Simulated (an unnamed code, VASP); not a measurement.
# Two plane-wave programs on ZnS (Wurtzite-6H)

Contents of INCAR:

```
PREC = Accurate
ENCUT = 600
EDIFF = 1E-6
ISMEAR = -1
SIGMA = 0.05
LREAL = F
LASPH = T
NELM = 80
ALGO = Normal
ISIF = 3
LWAVE = F
LCHARG = F
GGA = PE
IBRION = 2
NSW = 60
EDIFFG = -0.01
```

The input KPOINTS:

```
regular mesh
0
Gamma
  8 8 2
```

POSCAR

```
ZnS
1.0
    3.8120000000      0.0000000000      0.0000000000
   -1.9060000000      3.3012888392      0.0000000000
    0.0000000000      0.0000000000     18.6899900000
Zn S
6 6
Direct
    0.3333333333      0.6666666667      0.8333300000
    0.6666666667      0.3333333333      0.3333300000
    0.6666666667      0.3333333333      0.6666700000
    0.3333333333      0.6666666667      0.1666700000
    0.0000000000      0.0000000000      0.5000000000
    0.0000000000      0.0000000000      0.0000000000
    0.3333333333      0.6666666667      0.9583300000
    0.6666666667      0.3333333333      0.4583300000
    0.6666666667      0.3333333333      0.7916700000
    0.3333333333      0.6666666667      0.2916700000
    0.0000000000      0.0000000000      0.6250000000
    0.0000000000      0.0000000000      0.1250000000
```

The input input.yaml:

```yaml
crystal:
  lattice:
    - [3.812, 0.0, 0.0]
    - [-1.906, 3.3012888392, 0.0]
    - [0.0, 0.0, 18.68999]
  atoms:
    - { symbol: Zn, position: [0.3333333333, 0.6666666667, 0.83333] }
    - { symbol: Zn, position: [0.6666666667, 0.3333333333, 0.33333] }
    - { symbol: Zn, position: [0.6666666667, 0.3333333333, 0.66667] }
    - { symbol: Zn, position: [0.3333333333, 0.6666666667, 0.16667] }
    - { symbol: Zn, position: [0.0, 0.0, 0.5] }
    - { symbol: Zn, position: [0.0, 0.0, 0.0] }
    - { symbol: S, position: [0.3333333333, 0.6666666667, 0.95833] }
    - { symbol: S, position: [0.6666666667, 0.3333333333, 0.45833] }
    - { symbol: S, position: [0.6666666667, 0.3333333333, 0.79167] }
    - { symbol: S, position: [0.3333333333, 0.6666666667, 0.29167] }
    - { symbol: S, position: [0.0, 0.0, 0.625] }
    - { symbol: S, position: [0.0, 0.0, 0.125] }
hamiltonian:
  xc: pbe
  pseudopotentials: { kind: paw }
kpoints:
  mp_grid: { grid: [8, 8, 2] }
scf:
  occupations: { method: fermi_dirac, width: 0.05 }
output:
  forces: true
  stress: true
  eigenvalues: true
  write_density: true
  write_potential: true
  elf: true
  volumetric_format: npy
relax:
  f_tol: 0.01
  max_steps: 40
  cell: { stress_tol: 0.05 }
```

Alike in both runs: task relaxation of cell and atoms; functional PBE; k mesh 8 × 8 × 2; occupations fermi-dirac, width 0.05 eV; no spin polarisation.

```csv
,VASP,unnamed code
version,VASP 6.6.1,unnamed code
potentials or method,"VASP PAW PBE potentials, release 64 (Zn, S)",unnamed-code PAW
plane-wave cutoff (eV),600,420
valence electrons in the cell,108,108
```

|  | VASP | unnamed code | unnamed code less VASP |
| --- | --- | --- | --- |
| gap on the k mesh at the Fermi level, each at its own relaxed structure (eV) | 2.03 | 2.04 | +0.006 |
| relaxed volume (Å³/atom) | 20.21 | 20.16 | -0.048 |
| relaxed cell length with the largest relative difference (Å) | 18.888 | 18.873 | -0.0151 |
| energy change over the relaxation (meV/atom) | -4 | -4 | +0.5 |

Caveats: the plane-wave basis is chosen anew once the cell has moved, so the energies of steps on either side of that aren't comparable (unnamed code). A k mesh can miss the band edges. PBE usually gives volumes a little too large and moduli too small. Zero-point motion and thermal expansion aren't in these numbers.

Time and hardware:

- unnamed code: 33 s of wall time on 4 threads of an Intel Xeon Platinum 8259CL (Skylake/Cascade Lake), started by `dft run input.yaml --threads 4 --pin off --max-ram 11264MiB --backend cpu --events-out ev --progress --plain --runs-dir out`.

Each time is that of a single run on a host shared with other jobs, which can slow it. The unnamed code's time covers its whole relaxation, of 4 steps. The unnamed code was a development build. These times show the scale of the cost.
